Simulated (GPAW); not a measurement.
# MgTe (P6_3mc) in GPAW: further runs, part 2 of 2

GPAW 26.7.0. Earlier steps stand in the parts before.

**4. Dielectric tensor, PBE**

Input file run.py:

```python
import numpy as np
from ase.dft.bandgap import bandgap
from ase.io import read, write
from gpaw import GPAW, PW
from gpaw.response.df import DielectricFunction

atoms = read('POSCAR')

calc = GPAW(mode=PW(600),
            xc='PBE',
            kpts={'size': (6, 6, 3), 'gamma': True},
            occupations={'name': 'fermi-dirac', 'width': 0.001},
            nbands=28,
            convergence={'density': 1e-06},
            maxiter=150,
            txt='gpaw.txt')
atoms.calc = calc
energy = atoms.get_potential_energy()
calc.write('gs.gpw')
write('result.traj', atoms)
print(f'Energy: {energy:.6f} eV')
print('Fermi level:', round(calc.get_fermi_level(), 4), 'eV')
print(f'Gap: {bandgap(calc)[0]:.4f} eV, direct: {bandgap(calc, direct=True)[0]:.4f} eV')

for size in [(6, 6, 4)]:
    name = 'x'.join(str(n) for n in size)
    dense = calc.fixed_density(kpts={'size': size, 'gamma': True},
                               nbands=62, convergence={'bands': 56, 'eigenstates': 1e-7},
                               update_fermi_level=True, txt=f'dense-{name}.txt')
    dense.write(f'{name}.gpw', mode='all')
    df = DielectricFunction(f'{name}.gpw', frequencies=np.array([0.0]), hilbert=False, eta=0.001,
                            ecut=80, nbands=56, intraband=False, txt=f'df-{name}.txt')
    for xc in ['RPA']:
        for direction in ['x', 'y', 'z', [0, 1, 1], [1, 0, 1], [1, 1, 0]]:
            e0, e = df.get_macroscopic_dielectric_constant(xc=xc, direction=direction)
            print(f'{name} {xc} {direction}: {e0:.4f} without, {e:.4f} with local fields')
```

Input file POSCAR:

```
MgTe
1.0
    4.5200000000      0.0000000000      0.0000000000
   -2.2600000000      3.9144348251      0.0000000000
    0.0000000000      0.0000000000      7.3300000000
Te Mg
2 2
Direct
    0.6666666667      0.3333333333      0.8850000000
    0.3333333333      0.6666666667      0.3850000000
    0.6666666667      0.3333333333      0.5000000000
    0.3333333333      0.6666666667      0.0000000000
```

Potentials or basis: GPAW PAW data sets (gpaw-data 1.2.1), pw.

On the command line:

```
$ OMP_NUM_THREADS=1 python run.py
```

gpaw.txt:

```text
__  _  _
 | _ |_)|_||  |
 |__||  | ||/\| - 26.7.0

Input parameters:
  mode=PW(ecut=600.0),
  convergence={'density': 1e-06},
  kpts=MonkhorstPack(size=(6, 6, 3), gamma=True),
  maxiter=150,
  nbands=28,
  occupations=Occupations(name='fermi-dirac', width=0.001),
  xc=XC(name='PBE')

Diagonalizing LCAO Hamiltonian
Converting LCAO to pw mode

            Te

        Te  Mg

        Mg

Atoms  # Å, Bohr magnetons
|   | symbol |         x |        y |        z |    initial magnetic moments |
|---|--------|-----------|----------|----------|-----------------------------|
| 0 |     Te |  2.260000 | 1.304812 | 6.487050 | ( 0.0000,  0.0000,  0.0000) |
| 1 |     Te | -0.000000 | 2.609623 | 2.822050 | ( 0.0000,  0.0000,  0.0000) |
| 2 |     Mg |  2.260000 | 1.304812 | 3.665000 | ( 0.0000,  0.0000,  0.0000) |
| 3 |     Mg | -0.000000 | 2.609623 | 0.000000 | ( 0.0000,  0.0000,  0.0000) |

Unit cell  # Å
| periodic |         x |        y |        z |  lengths |     angles |
|----------|-----------|----------|----------|----------|------------|
|      yes |  4.520000 | 0.000000 | 0.000000 | 4.520000 |  90.000000 |
|      yes | -2.260000 | 3.914435 | 0.000000 | 4.520000 |  90.000000 |
|      yes |  0.000000 | 0.000000 | 7.330000 | 7.330000 | 120.000000 |

Number of symmetries: 6
Symmetry operations  # r_c * U_cc + t_c -> r_c
|   | kind |            matrix            |
|---|------|------------------------------|
| 0 |  σ   |  1, 1, 0,  0,-1, 0,  0, 0, 1 |
| 1 |  E   |  1, 0, 0,  0, 1, 0,  0, 0, 1 |
| 2 |  C3  |  0, 1, 0, -1,-1, 0,  0, 0, 1 |
| 3 |  σ   |  0,-1, 0, -1, 0, 0,  0, 0, 1 |
| 4 |  σ   | -1, 0, 0,  1, 1, 0,  0, 0, 1 |
| 5 |  C3  | -1,-1, 0,  1, 0, 0,  0, 0, 1 |

BZ-sampling:
  Number of BZ points: 108
  Number of IBZ points: 17

  Monkhorst-Pack size: [6, 6, 3]
  Monkhorst-Pack shift: [0.08333333333333333, 0.08333333333333333, 0.0]

K-points  # in reciprocal-cell coordinates
|     |                                coordinates |     weight |
|-----|--------------------------------------------|------------|
|   0 | (  0.00000000,   0.00000000,   0.00000000) | 0.00925926 |
|   1 | (  0.00000000,   0.00000000,   0.33333333) | 0.01851852 |
|   2 | (  0.16666667,   0.00000000,  -0.33333333) | 0.05555556 |
|   3 | (  0.16666667,   0.00000000,   0.00000000) | 0.05555556 |
|   4 | (  0.16666667,   0.00000000,   0.33333333) | 0.05555556 |
|   5 | (  0.33333333,  -0.16666667,   0.00000000) | 0.05555556 |
|   6 | (  0.33333333,  -0.16666667,   0.33333333) | 0.11111111 |
|   7 | (  0.33333333,   0.00000000,  -0.33333333) | 0.05555556 |
|   8 | (  0.33333333,   0.00000000,   0.00000000) | 0.05555556 |
|   9 | (  0.33333333,   0.00000000,   0.33333333) | 0.05555556 |
| ... |                                            |            |
|  16 | (  0.50000000,   0.50000000,   0.33333333) | 0.05555556 |

Plane wave coefficients: 4377
Cutoff: 600.0 eV

Spin-components: 1 (collinear spins)
Bands:           28
Projectors:      20
Spin-degeneracy: 2
Datatype:        complex128

Parallelization:
  kpt:    1
  domain: 1
  band:   1

Density:
  Valence electrons: 32.0
  Components: 1
  Grid points: [27 27 42]
  Charge: 0.0  # |e|

Potential:
  Grid points: [27 27 42]

species:
  Te:
    name:    Tellurium
    Z:       52.0
    valence: 6
    core:    46
    charge:  0.0  # [|e|]
    compensation charges:
      type: gauss
      rc: 0.36  # [Å]
      lmax: 2
    cutoffs:
      filter: 2.09  # [Å]
      core: 3.17  # [Å]
    projectors
    | kind |    occ | energy [eV] | rcut [Å] |
    |------|--------|-------------|----------|
    |   5s |  2.000 |     -15.089 |    1.180 |
    |   5p |  4.000 |      -5.955 |    1.196 |
    |    s |        |      12.123 |    1.180 |
    |    p |        |      21.256 |    1.196 |
    |    d |        |       0.000 |    1.238 |

    Using partial waves for Te as LCAO basis

  Mg:
    name:    Magnesium
    Z:       12.0
    valence: 10
    core:    2
    charge:  0.0  # [|e|]
    compensation charges:
      type: gauss
      rc: 0.33  # [Å]
      lmax: 2
    cutoffs:
      filter: 1.86  # [Å]
      core: 0.54  # [Å]
    projectors
    | kind |    occ | energy [eV] | rcut [Å] |
    |------|--------|-------------|----------|
    |   2s |  2.000 |     -79.840 |    1.090 |
    |   3s |  2.000 |      -4.705 |    1.090 |
    |   2p |  6.000 |     -46.613 |    1.085 |
    |   3p |  0.000 |      -1.330 |    1.085 |
    |    d |        |       0.000 |    1.037 |

    Using partial waves for Mg as LCAO basis

Reference energy: -380480.656645  # eV

eigensolver:
  PPCG
  Converge bands: occupied
  niter=2

density mixing:
  MSR1-Mixer
  Pratt-step length: 0.05
  Maximum mixing coefficient: 0.75
  Old densities: 10
  SVD Regularization: 0.005
  Good broyden scale: 1.0
  Trust region scale: 1.0
  Backstep threshold: 4.0
  History deletion threshold: 6.0
  Fourier metric: weight=20.0, sigma=0.015

occupation numbers:
  Fermi-Dirac:
    width: 0.0010  # eV

poisson solver:
  ecut: 4800.0  # eV

xc functional:
  name: PBE with 2 nearest neighbor stencil

convergence criteria:
- Maximum integral of absolute [dens]ity change: 1e-06 electrons / valence electron
- Maximum [total energy] change in last 3 cyles: 0.0005 eV / valence electron
- Maximum integral of absolute [eigenst]ate change: 4e-08 eV^2 / valence electron
maximum number of iterations: 150

SCF iterations
|iter     | |      energy | eigst |  dens |
|---------|-|-------------|-------|-------|
|iter:   1| |  -13.332854 | +0.17 |       |
|iter:   2| |  -13.289109 | -1.74 | -1.18 |
|iter:   3| |  -13.089904 | -1.62 | -1.22 |
|iter:   4| |  -13.102422 | -2.83 | -1.80 |
|iter:   5| |  -13.104748c| -3.52 | -2.29 |
|iter:   6| |  -13.104815c| -4.98 | -3.15 |
|iter:   7| |  -13.104818c| -5.93 | -3.68 |
|iter:   8| |  -13.104818c| -6.82 | -4.03 |
|iter:   9| |  -13.104818c| -7.45c| -4.76 |
|iter:  10| |  -13.104818c| -8.17c| -5.34 |
|iter:  11| |  -13.104818c| -8.47c| -6.26c|

Converged in 11 steps
Energy contributions relative to reference atoms: (reference = -380480.656645)

Energy contributions:
  Kinetic:          27.651249
  Coulomb:         -25.110693
  Zero:              0.362507
  External:          0.000000
  Xc:              -16.007881
  Entropy:          -0.000000
  Spinorbit:         0.000000
  ----------------------------
  Free energy:     -13.104818
  Extrapolated:    -13.104818

dipole moment: (-0.000064, -0.000111, -4.159707)  # |e|*Ang

Fermi level: 3.485
Eigenvalues  # (at kpt = [0.000, 0.000, 0.000])
| band index |      eig [eV] | occ [0-2] |
|------------|---------------|-----------|
|          0 |       -72.764 |     2.000 |
|        ... |               |           |
|          8 |        -7.937 |     2.000 |
|          9 |        -7.279 |     2.000 |
|         10 |        -0.914 |     2.000 |
|         11 |         1.839 |     2.000 |
|         12 |         1.839 |     2.000 |
|         13 |         2.342 |     2.000 |
|         14 |         2.342 |     2.000 |
|         15 |         2.493 |     2.000 |
|         16 |         5.066 |     0.000 |
|         17 |         5.413 |     0.000 |
|         18 |         7.711 |     0.000 |
|         19 |         7.711 |     0.000 |
|         20 |         8.129 |     0.000 |
|         21 |         8.683 |     0.000 |
|         22 |         8.683 |     0.000 |
|         23 |         9.732 |     0.000 |
|        ... |               |           |
|         27 |        11.620 |     0.000 |

Gap: 2.573 eV
Transition (v -> c):
  (s=0, k=0, n=15, [0.00, 0.00, 0.00]) -> (s=0, k=0, n=16, [0.00, 0.00, 0.00])
No difference between direct/indirect transitions
# Writing to gs.gpw (mode='')
```

Hardware: 1 thread of AMD EPYC 7B13 (Zen 3), shared host.

Results:

| Quantity | Value |
| --- | --- |
| Free energy | -13.1048 eV |
| Band gap on the k mesh | 2.57 eV, direct |
| Electronic dielectric tensor (diagonal) | 5.00, 5.00, 5.06 |

Electronic dielectric tensor:
```
5.00 0.00 0.00
0.00 5.00 0.00
0.00 0.00 5.06
```

Caveat: the long-wavelength limit can be off by a per cent or two; spin-orbit coupling is left out, which moves the levels of the heavy elements.

**5. Dielectric tensor, PBE**

This run uses another cell than the first one, of 32.91 Å³/atom, 1.015 times its volume.

run.py is that of step 4.

Edit POSCAR of step 4 so:

```diff
@@ -3,4 +3,4 @@
     4.5200000000      0.0000000000      0.0000000000
-   -2.2600000000      3.9144348251      0.0000000000
-    0.0000000000      0.0000000000      7.3300000000
+   -2.2600000000      3.9144348300      0.0000000000
+    0.0000000000      0.0000000000      7.4399500000
 Te Mg
```

Potentials or basis: GPAW PAW data sets (gpaw-data 1.2.1), pw.

On the command line:

```
$ OMP_NUM_THREADS=1 python run.py
```

gpaw.txt:

```text
__  _  _
 | _ |_)|_||  |
 |__||  | ||/\| - 26.7.0

Input parameters:
  mode=PW(ecut=600.0),
  convergence={'density': 1e-06},
  kpts=MonkhorstPack(size=(6, 6, 3), gamma=True),
  maxiter=150,
  nbands=28,
  occupations=Occupations(name='fermi-dirac', width=0.001),
  xc=XC(name='PBE')

Diagonalizing LCAO Hamiltonian
Converting LCAO to pw mode

            Te

        Te  Mg

        Mg

Atoms  # Å, Bohr magnetons
|   | symbol |         x |        y |        z |    initial magnetic moments |
|---|--------|-----------|----------|----------|-----------------------------|
| 0 |     Te |  2.260000 | 1.304812 | 6.584356 | ( 0.0000,  0.0000,  0.0000) |
| 1 |     Te | -0.000000 | 2.609623 | 2.864381 | ( 0.0000,  0.0000,  0.0000) |
| 2 |     Mg |  2.260000 | 1.304812 | 3.719975 | ( 0.0000,  0.0000,  0.0000) |
| 3 |     Mg | -0.000000 | 2.609623 | 0.000000 | ( 0.0000,  0.0000,  0.0000) |

Unit cell  # Å
| periodic |         x |        y |        z |  lengths |     angles |
|----------|-----------|----------|----------|----------|------------|
|      yes |  4.520000 | 0.000000 | 0.000000 | 4.520000 |  90.000000 |
|      yes | -2.260000 | 3.914435 | 0.000000 | 4.520000 |  90.000000 |
|      yes |  0.000000 | 0.000000 | 7.439950 | 7.439950 | 120.000000 |

Number of symmetries: 2
Symmetry operations  # r_c * U_cc + t_c -> r_c
|   | kind |            matrix            |
|---|------|------------------------------|
| 0 |  E   |  1, 0, 0,  0, 1, 0,  0, 0, 1 |
| 1 |  σ   | -1, 0, 0,  1, 1, 0,  0, 0, 1 |

BZ-sampling:
  Number of BZ points: 108
  Number of IBZ points: 34

  Monkhorst-Pack size: [6, 6, 3]
  Monkhorst-Pack shift: [0.08333333333333333, 0.08333333333333333, 0.0]

K-points  # in reciprocal-cell coordinates
|     |                                coordinates |     weight |
|-----|--------------------------------------------|------------|
|   0 | (  0.00000000,   0.00000000,   0.00000000) | 0.00925926 |
|   1 | (  0.00000000,   0.00000000,   0.33333333) | 0.01851852 |
|   2 | (  0.00000000,   0.16666667,  -0.33333333) | 0.01851852 |
|   3 | (  0.00000000,   0.16666667,   0.00000000) | 0.01851852 |
|   4 | (  0.00000000,   0.16666667,   0.33333333) | 0.01851852 |
|   5 | (  0.00000000,   0.33333333,  -0.33333333) | 0.01851852 |
|   6 | (  0.00000000,   0.33333333,   0.00000000) | 0.01851852 |
|   7 | (  0.00000000,   0.33333333,   0.33333333) | 0.01851852 |
|   8 | (  0.00000000,   0.50000000,   0.00000000) | 0.00925926 |
|   9 | (  0.00000000,   0.50000000,   0.33333333) | 0.01851852 |
| ... |                                            |            |
|  33 | (  0.50000000,   0.50000000,   0.33333333) | 0.03703704 |

Plane wave coefficients: 4425
Cutoff: 600.0 eV

Spin-components: 1 (collinear spins)
Bands:           28
Projectors:      20
Spin-degeneracy: 2
Datatype:        complex128

Parallelization:
  kpt:    1
  domain: 1
  band:   1

Density:
  Valence electrons: 32.0
  Components: 1
  Grid points: [27 27 45]
  Charge: 0.0  # |e|

Potential:
  Grid points: [27 27 45]

species:
  Te:
    name:    Tellurium
    Z:       52.0
    valence: 6
    core:    46
    charge:  0.0  # [|e|]
    compensation charges:
      type: gauss
      rc: 0.36  # [Å]
      lmax: 2
    cutoffs:
      filter: 2.09  # [Å]
      core: 3.17  # [Å]
    projectors
    | kind |    occ | energy [eV] | rcut [Å] |
    |------|--------|-------------|----------|
    |   5s |  2.000 |     -15.089 |    1.180 |
    |   5p |  4.000 |      -5.955 |    1.196 |
    |    s |        |      12.123 |    1.180 |
    |    p |        |      21.256 |    1.196 |
    |    d |        |       0.000 |    1.238 |

    Using partial waves for Te as LCAO basis

  Mg:
    name:    Magnesium
    Z:       12.0
    valence: 10
    core:    2
    charge:  0.0  # [|e|]
    compensation charges:
      type: gauss
      rc: 0.33  # [Å]
      lmax: 2
    cutoffs:
      filter: 1.86  # [Å]
      core: 0.54  # [Å]
    projectors
    | kind |    occ | energy [eV] | rcut [Å] |
    |------|--------|-------------|----------|
    |   2s |  2.000 |     -79.840 |    1.090 |
    |   3s |  2.000 |      -4.705 |    1.090 |
    |   2p |  6.000 |     -46.613 |    1.085 |
    |   3p |  0.000 |      -1.330 |    1.085 |
    |    d |        |       0.000 |    1.037 |

    Using partial waves for Mg as LCAO basis

Reference energy: -380480.656645  # eV

eigensolver:
  PPCG
  Converge bands: occupied
  niter=2

density mixing:
  MSR1-Mixer
  Pratt-step length: 0.05
  Maximum mixing coefficient: 0.75
  Old densities: 10
  SVD Regularization: 0.005
  Good broyden scale: 1.0
  Trust region scale: 1.0
  Backstep threshold: 4.0
  History deletion threshold: 6.0
  Fourier metric: weight=20.0, sigma=0.015

occupation numbers:
  Fermi-Dirac:
    width: 0.0010  # eV

poisson solver:
  ecut: 4800.0  # eV

xc functional:
  name: PBE with 2 nearest neighbor stencil

convergence criteria:
- Maximum integral of absolute [dens]ity change: 1e-06 electrons / valence electron
- Maximum [total energy] change in last 3 cyles: 0.0005 eV / valence electron
- Maximum integral of absolute [eigenst]ate change: 4e-08 eV^2 / valence electron
maximum number of iterations: 150

SCF iterations
|iter     | |      energy | eigst |  dens |
|---------|-|-------------|-------|-------|
|iter:   1| |  -13.349941 | +0.17 |       |
|iter:   2| |  -13.304750 | -1.73 | -1.18 |
|iter:   3| |  -13.100496 | -1.60 | -1.22 |
|iter:   4| |  -13.113093 | -2.83 | -1.79 |
|iter:   5| |  -13.115465c| -3.51 | -2.28 |
|iter:   6| |  -13.115534c| -4.96 | -3.15 |
|iter:   7| |  -13.115537c| -5.90 | -3.67 |
|iter:   8| |  -13.115537c| -6.77 | -4.01 |
|iter:   9| |  -13.115537c| -8.31c| -4.76 |
|iter:  10| |  -13.115537c| -8.66c| -5.32 |
|iter:  11| |  -13.115537c| -9.02c| -6.14c|

Converged in 11 steps
Energy contributions relative to reference atoms: (reference = -380480.656645)

Energy contributions:
  Kinetic:          25.624965
  Coulomb:         -23.435655
  Zero:              0.363469
  External:          0.000000
  Xc:              -15.668316
  Entropy:          -0.000000
  Spinorbit:         0.000000
  ----------------------------
  Free energy:     -13.115537
  Extrapolated:    -13.115537

dipole moment: (-0.000064, -0.000111, -4.462944)  # |e|*Ang

Fermi level: 3.321
Eigenvalues  # (at kpt = [0.000, 0.000, 0.000])
| band index |      eig [eV] | occ [0-2] |
|------------|---------------|-----------|
|          0 |       -72.903 |     2.000 |
|        ... |               |           |
|          8 |        -7.998 |     2.000 |
|          9 |        -7.390 |     2.000 |
|         10 |        -0.966 |     2.000 |
|         11 |         1.774 |     2.000 |
|         12 |         1.774 |     2.000 |
|         13 |         2.239 |     2.000 |
[... 8 lines left out ...]
|         22 |         8.552 |     0.000 |
|         23 |         9.672 |     0.000 |
|        ... |               |           |
|         27 |        11.416 |     0.000 |

Gap: 2.530 eV
Transition (v -> c):
  (s=0, k=0, n=15, [0.00, 0.00, 0.00]) -> (s=0, k=0, n=16, [0.00, 0.00, 0.00])
No difference between direct/indirect transitions
# Writing to gs.gpw (mode='')
```

What came out:

* Free energy: -13.1155 eV
* Band gap on the k mesh: 2.53 eV, direct
* Electronic dielectric tensor (diagonal): 4.99, 4.99, 5.05

Electronic dielectric tensor:
```
4.99 0.00 0.00
0.00 4.99 0.00
0.00 0.00 5.05
```

Caveat: the long-wavelength limit can be off by a per cent or two; spin-orbit coupling is left out, which moves the levels of the heavy elements.

**6. Summary**

```csv
cell,cutoff (eV),kernel,response k mesh,kernels,coarser k mesh,gap on the mesh (eV)
"P6_3mc, 32.42 Å³/atom",550,Bootstrap,7 × 7 × 4,["Bootstrap"],7 × 7 × 4,2.57
"P6_3mc, 32.42 Å³/atom",550,LR0.1,7 × 7 × 4,["LR0.1"],7 × 7 × 4,2.57
"P6_3mc, 32.42 Å³/atom",600,-,6 × 6 × 4,["RPA"],6 × 6 × 4,2.57
"P6_3mc, 32.91 Å³/atom",600,-,6 × 6 × 4,["RPA"],6 × 6 × 4,2.53
```

Alike in all rows: task dielectric tensor; level PBE; potentials or basis GPAW PAW data sets (gpaw-data 1.2.1), pw; no spin polarisation; k mesh 6 × 6 × 3; smearing fermi-dirac 0.001 eV.

On the cell as given the gap runs from 2.53 eV (PBE) to 2.57 eV (PBE).

Caveats: the long-wavelength limit can be off by a per cent or two; spin-orbit coupling is left out, which moves the levels of the heavy elements; an odd mesh through Γ misses points on the zone boundary, where band edges often lie (some runs).

Total energies depend on the potentials used, so only differences within one code and one set of settings carry meaning.
